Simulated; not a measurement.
**BePd (Pm-3m), tetragonal deformation path**

Level of theory: DFT PBE, scalar-relativistic, plane waves, PAW. Cutoff 420 eV, Γ-centred 18×18×18 k-points, Gaussian smearing of 0.15 eV. No spin polarisation. Energies are free energies at this smearing, counted from the undisturbed cell; pressure is positive in compression.

Zero of the scan (as given, not relaxed at this level; it stands at 3.0 GPa, and it needn't be the usual structure):

```yaml
crystal:
  lattice:
    - [2.81300, 0.00000, 0.00000]
    - [0.00000, 2.81300, 0.00000]
    - [0.00000, 0.00000, 2.81300]
  atoms:
    - { symbol: Be, position: [0.00000, 0.00000, 0.00000] }
    - { symbol: Pd, position: [0.50000, 0.50000, 0.50000] }
```

At fixed volume and fractional coordinates, lengths along (0.000, 0.000, 1.000) are scaled against those across it; ρ is that ratio over its starting value. The cell is metallic on the mesh throughout.

| ρ | ΔE (meV/atom) | pressure (GPa) |
| --- | --- | --- |
| 0.707 | 851.5 | 33.8 |
| 0.850 | 130.9 | 8.7 |
| 1.000 | 0.0 | 3.0 |
| 1.200 | ? | ? |
| 1.414 | 313.4 | 16.0 |

**Question.** Give the withheld values.

**Answer.** ΔE (meV/atom) at ρ = 1.200: 66.0; pressure (GPa) at ρ = 1.200: 6.9.

Run times: 5 of the runs behind this (PBE single point; inputs of 2 atoms) took 2.6 to 6.1 s of wall time each (median 4.6 s), on one thread (processor not recorded). Launch command: `dft run input.yaml --threads 1 --pin off --max-ram 1228MiB --backend cpu --events-out ev --progress --plain --runs-dir out`. The program was a development build.
